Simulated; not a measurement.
# TaS2 (P-3m1): relaxation of the atoms with LDA

Aim: the relaxation of the atoms of TaS2 with LDA.

Everything below comes from runs of the program. Logs are shortened: lines on timing, memory, paths and dates and some standing lists are left out, and cuts for length are marked.

## 1. The undisturbed crystal

It takes space group P-3m1 (No. 164, trigonal). Conventional cell: a = 3.350 Å, b = 3.350 Å, c = 5.860 Å, α = 90.00°, β = 90.00°, γ = 120.00°. Around Ta (site symmetry -3m) lie 6 S at 2.43 Å. S (site symmetry 3m) has 3 Ta at 2.43 Å as nearest neighbours.

## 2. Relaxation of the atoms, LDA, collinear spin, ferromagnetic start (atoms moved at random, drawn with an rms of 0.15 Å)

File input.yaml:

```yaml
crystal:
  lattice:
    - [3.35, 0.0, 0.0]
    - [-1.675, 2.9011851027, 0.0]
    - [0.0, 0.0, 5.86]
  atoms:
    - { symbol: Ta, position_ang: [0.080723275, -0.0971984045, -0.09834252], spin: 0.5 }
    - { symbol: S, position_ang: [1.501076375, 0.9459110944, 4.48409544] }
    - { symbol: S, position_ang: [0.093908875, 1.8605271052, 1.43018574] }
kpoints:
  mp_grid: { grid: [7, 7, 4] }
scf:
  occupations: { method: fermi_dirac, width: 0.1 }
hamiltonian:
  xc: lda
  pseudopotentials: { kind: all_electron, lapw: { basis_error: 0.002 } }
magnetization:
  spin_polarized: true
output:
  forces: true
  stress: true
relax:
  f_tol: 0.02
  max_steps: 60
```

Potentials or basis: all-electron LAPW, scalar-relativistic.

Command:

```bash
$ dft run input.yaml --threads 2 --pin off --max-ram 6144MiB --backend cpu --events-out ev --progress --plain --runs-dir out
```

Output:

```text
Warning: RAYON_NUM_THREADS=2 ignored (pool sized by the plan → 2); use --threads N
The last accepted step is kept in <dir> (removed where the run ends without a failure and the disk answers)
LAPW: plane waves up to 9.974 Å⁻¹, error target 2.0e-3 eV per atom; small_component_spin mean_spin; S in spheres of 0.905 Å, 14 of its electrons in bands, Dirac shells []; Ta in spheres of 1.206 Å, 43 of its electrons in bands, Dirac shells [] (how accurate: hamiltonian.pseudopotentials.lapw.basis_error, Limitations)
Engine: dft, x86_64-unknown-linux-gnu
Pseudopotentials: kind: all_electron
Pseudopotential: Ta, LAPW, valence charge 43, lapw/all_electron/scalar/gaussian/Ta, Koelling and Harmon's equation, gaussian nucleus
Pseudopotential: S, LAPW, valence charge 14, lapw/all_electron/scalar/gaussian/S, Koelling and Harmon's equation, gaussian nucleus
Functional definition: SPW92
  exchange = slater_x
  correlation = pw_c
Crystal: 3 atoms, lattice volume = 56.953 Å³
Basis set: ecut = 379.00809577282286 eV, 967 PW (Γ), exchange–correlation at level 2
Bands: 43, of which v1, the nominal top of the filled ones, is band 36 counted from 1 (35 counted from 0)
Symmetry: 1 space group operations
Space group: P1 (ITA 1), of the structure as read, at distance tolerance 3.8e-5 Å
Magnetic group: BNS 1.1 (UNI 1), of the structure as read, at distance tolerance 3.8e-5 Å
k-points: 99 of 196 (time reversal used)
Non-local potential: Ta, projectors of the file, none
Non-local potential: S, projectors of the file, none
Initial density: superposition of atomic densities (chi_scale 0.1, normalization cell, long waves kept (reshape's long-wave potential 0.09 eV rms))
Starting moments: Σ|m| = 0.5 μB on 1 of 3 sites
Initial wavefunctions: plane waves of lowest kinetic energy (no species holds an atomic orbital)
Functional: x = slater, c = lda
iter 1 solved again at ethr=2.12e-3 eV; its pass at ethr=1.00e-1 eV (dr2=1.51e0 eV) is discarded
SCF iter   1: F=—  HF=-445983.079575 eV  |F-HF|=—  |Δ(HF+E_count)|=         —  Δρ=2.39e-2 (↑2.39e-2 ↓2.27e-2)  dr2=1.51e0  dr2_m=1.18e-2  M=0.192 μB ∫|m|=0.226 μB  β_m=0.30  ethr=2.12e-3  ⟨swp⟩=2.0  Hψ=56295  notcnv=0
Mixer restart at iter 1: flushing history
[... 44 lines left out ...]
the starting moments were not kept: the SCF closed with an absolute magnetisation of 4.5e-8 μB, where they sum to 0.5 μB in size (1 site). That is at most 0.1 of that sum. Measured as dr2_m measures the in/out step, that magnetisation stands 1.3e-16 eV from none, at or under the dr2_threshold of 3.4e-5 eV: it is no larger than a step whose dr2_m would equal this threshold.
SCF 3 converged in 6 iterations: F = -445983.398166 eV  dr2 = 7.59e-6
relax step   3: F+E_penalty+E_count = -445983.39816644 eV  Δ(F+E_penalty+E_count) = -6.358e-2 eV  max|allowed force component| = 4.425e-2 eV/Å  Δτ_max = 0.0796 Å  (6 SCF iters, dr2 threshold 3.36e-5 eV, accepted)
SCF iter   1: F=—  HF=-445983.398400 eV  |F-HF|=—  |Δ(HF+E_count)|=         —  Δρ=1.97e-4 (↑1.97e-4 ↓1.97e-4)  dr2=1.18e-4  dr2_m=1.51e-14  M=0.000 μB ∫|m|=0.000 μB  β_m=0.65  ethr=1.43e-6  ⟨swp⟩=4.0  Hψ=30030  notcnv=0
preconditioner: auto → Kerker (q_TF=auto, 2.440 Å⁻¹)  [metal: Δε(μ)=0.029 eV  Ē_g=17.135 eV  σ=0.100 eV  W_gap=0.07  n_scr=22 (ndim 8)  ℏωp=27.4 eV  f_vac=0.137  D(μ)=1.99/eV (n_scr^D=22)]
spin=Collinear: Kerker preconditioning applied to the charge; magnetization (m = ρ↑ − ρ↓) channel mixes plain (no charge-response kernel on spin).
SCF iter   2: F=—  HF=-445983.398366 eV  |F-HF|=—  |Δ(HF+E_count)|=   3.35e-5  Δρ=8.47e-5 (↑8.47e-5 ↓8.47e-5)  dr2=2.44e-5  dr2_m=2.45e-15  M=0.000 μB ∫|m|=0.000 μB  β_m=0.65  ethr=1.67e-7  ⟨swp⟩=2.0  Hψ=23776  notcnv=0
SCF iter   3: F=—  HF=-445983.398359 eV  |F-HF|=—  |Δ(HF+E_count)|=   6.83e-6  Δρ=2.13e-5 (↑2.13e-5 ↓2.13e-5)  dr2=2.45e-6  dr2_m=2.59e-16  M=0.000 μB ∫|m|=0.000 μB  β_m=0.62  ethr=3.44e-8  ⟨swp⟩=3.0  Hψ=24475  notcnv=0
SCF iter   4: F=—  HF=-445983.398359 eV  |F-HF|=—  |Δ(HF+E_count)|=   7.04e-7  Δρ=1.11e-5 (↑1.11e-5 ↓1.11e-5)  dr2=7.50e-7  dr2_m=5.10e-17  M=0.000 μB ∫|m|=0.000 μB  β_m=0.60  ethr=3.45e-9  ⟨swp⟩=2.0  Hψ=23778  notcnv=0
SCF iter   5: F=—  HF=-445983.398358 eV  |F-HF|=—  |Δ(HF+E_count)|=   3.45e-7  Δρ=5.67e-6 (↑5.67e-6 ↓5.67e-6)  dr2=3.00e-7  dr2_m=1.73e-17  M=0.000 μB ∫|m|=0.000 μB  β_m=0.77  ethr=1.06e-9  ⟨swp⟩=2.0  Hψ=23776  notcnv=0
SCF iter   6: F=-445983.398358 eV  HF=-445983.398358 eV  |F-HF|=6.92e-8  |Δ(HF+E_count)|=   5.12e-8  Δρ=2.77e-6 (↑2.77e-6 ↓2.77e-6)  dr2=8.59e-8  dr2_m=1.01e-18  M=0.000 μB ∫|m|=0.000 μB  ethr=4.22e-10  ⟨swp⟩=2.0  Hψ=23780  notcnv=0
the starting moments were not kept: the SCF closed with an absolute magnetisation of 1.8e-9 μB, where they sum to 0.5 μB in size (1 site). That is at most 0.1 of that sum. Measured as dr2_m measures the in/out step, that magnetisation stands 3.0e-19 eV from none, at or under the dr2_threshold of 1.0e-7 eV: it is no larger than a step whose dr2_m would equal this threshold.
SCF 4 converged in 6 iterations: F = -445983.398358 eV  dr2 = 8.59e-8
relax step   4: F+E_penalty+E_count = -445983.39835830 eV  Δ(F+E_penalty+E_count) = -1.919e-4 eV  max|allowed force component| = 4.114e-3 eV/Å  Δτ_max = 0.0035 Å  (6 SCF iters, accepted)
SCF converged after 6 iterations
Magnetization: 0.0000 μB (35.5000 up, 35.5000 down)
Absolute magnetization: 0.0000 μB (∫|ρ↑−ρ↓|)
Spin contamination: 0.0000 ħ² per cell (⟨S²⟩ above its minimum at these occupations)
Per-site moments (μB) at R_I (Å): [(1.5087664451129967e-10, 1.2060655618089153), (-1.0219469714911611e-10, 0.9052492327917132), (6.622169479442164e-11, 0.9052492327917132)]
Free energy (F): -445983.398358 eV
Harris-Foulkes:  -445983.398358 eV  (|F-HF|=6.92e-8)
Internal energy: -445983.337584 eV  (E = F + TS)
E sigma→0 (E₀):  -445983.367971 eV
Entropy (-TS):   -0.060775 eV (-20.258 meV/atom)
Fermi energy:    12.947461 eV
--- Per-component energies (eV) ---
  E_band       = -6986.817755
  E_kinetic    = 495268.454574
  E_xc         = -9701.422447
  E_electrostatic = -931550.369711  (all electrons and nuclei)
  E_smearing   = -0.060775  (= −TS)
  E_closure    = 0.000000  (closes the sum)
  E_atoms      = -445959.951716  (free atoms, spherical and without spin; not in F)
  Σ components = -445983.398358   (vs F -445983.398358, Δ=0.00e0)
  Basis errors (estimates in eV, not in F): energy 9.5e-4 per atom: plane waves 9.0e-4 (5.3e-4 summed), levels above the bands 2.7e-33, relativity 2.0e-8, radial functions 4.6e-5, core shells 2.4e-6; eigenvalues (radial functions only) 1.6e-7; not estimated: angular momenta, meshes, grids; target (lapw.basis_error) 2.0e-3; muffin-tin radii S 0.905 Å, Ta 1.206 Å
--- Forces (eV/Å), atoms counted from 1 ---
  atom   1  Ta    -0.00190583    -0.00157853    -0.00063429
  atom   2  S      0.00081054     0.00099716     0.00412138
  atom   3  S      0.00107298     0.00057367    -0.00346581
  max |Σ_I F_I| component: 2.23e-5 eV/Å
--- Stress (GPa, compression-positive) ---
       -3.388866      -0.000479       0.001073
       -0.000479      -3.390406      -0.001740
        0.001073      -0.001740      -1.654910
  P = ⅓ Tr σ = -2.8114 GPa (-28.114 kbar)
--- Relaxed structure (4 steps of the walk, 4 accepted, 0 SCFs on fresh bases) ---
  F+E_penalty+E_count = -445983.39835830 eV   max|allowed force component| = 4.114e-3 eV/Å
  atoms:
    - { symbol: Ta, position: [-0.010878967615162998, -0.022003570962816788, -0.0025029744546321] }
    - { symbol: S, position: [0.6556720149917609, 0.31124504534821607, 0.7394016339906713] }
    - { symbol: S, position: [0.3223379526199097, 0.6445975256076155, 0.2555823404639609] }
```

Run time: 3.1 min. Hardware: 2 threads of Intel Xeon 6975P-C (Granite Rapids), shared host; peak memory 1 GiB.

What came out:

| Item | Value |
| --- | --- |
| Free energy | -445983.3984 eV |
| Energy gained by relaxing | 242.8 meV/atom |
| Ionic steps | 4 |
| Pressure after relaxing | -2.8 GPa |
| Largest force after relaxing | 0.004 eV/Å |
| Net moment | 0.00 μB per cell |
| Absolute moment | 0.00 μB per cell |

Forces on the atoms (eV/Å):
```
Ta  -0.002 -0.002 -0.001
S    0.001  0.001  0.004
S    0.001  0.001 -0.003
```

Step by step:
```tsv
step	energy change (eV)	largest force (eV/Å)
1	0.0000	4.8688
2	-0.6647	0.9353
3	-0.7282	0.0496
4	-0.7284	0.0043
```

Final structure:
```
CELL_PARAMETERS angstrom
3.35000 0.00000 0.00000
-1.67500 2.90119 0.00000
0.00000 0.00000 5.86000
ATOMIC_POSITIONS crystal
Ta 0.98912 0.97800 0.99750
S 0.65567 0.31125 0.73940
S 0.32234 0.64460 0.25558
```

Caveat: the starting moments weren't kept.

## 3. For comparison

An earlier run on the cell as given: functional PBE; potentials or basis all-electron LAPW, scalar-relativistic; cutoff 282 eV (chosen from the basis error); basis error allowed 0.001 eV/atom; k mesh 9 × 9 × 5; occupations fermi-dirac, width 0.05 eV; no spin polarisation.

* Pressure: 9.1 GPa
* Largest force: 1.229 eV/Å
* Band gap on the k mesh: none (metal or under the smearing width)
* Loewdin charges: Ta +0.56; S -0.18 e
